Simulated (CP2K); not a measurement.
Crystal: AgPd.

```
Ag Pd
1.0
     4.91278    0.00000    0.00000
     4.10118    2.70475    0.00000
     4.10118    1.23061    2.40858
Ag Pd
1 1
Direct
  0.00000 0.00000 0.00000
  0.50000 0.50000 0.50000
```

The cell comes from a database or a generator and needn't be the stable form of this composition.

Base run:

* Program: CP2K 2026.2
* Functional: PBEsol
* Dispersion: rVV10
* Potentials or basis: POTENTIAL_UZH Ag GTH-PBE-q11, Pd GTH-PBE-q18; TZVP-MOLOPT-PBE-GTH basis
* Density cutoff: 6803 eV
* k mesh: 11 × 11 × 11
* Occupations: fermi-dirac, width 0.05 eV
* Spin: no spin polarisation

Its results: band gap on the k mesh none (metal or under the smearing width); pressure -4.6 GPa.

The run is repeated on the same cell with these changes: dispersion from rVV10 to D3(BJ)+ATM. What comes out?

Band gap on the k mesh none (metal or under the smearing width); pressure -8.7 GPa.

Caveats: the potentials were made for another functional, which shifts forces and pressure; the basis of atomic orbitals isn't converged, which shifts pressures, moduli and gaps; pairwise dispersion overbinds metals, which lowers pressure and volume.

Of two timed runs behind this (inputs of 2 atoms), the shorter took 4.2 min of wall time and the longer 4.5 min, on one thread of Arm Neoverse V1. Launch command: `OMP_NUM_THREADS=1 cp2k.psmp -i agpd_scf.inp -o agpd_scf.out`. The hosts were shared, so the times are rough.
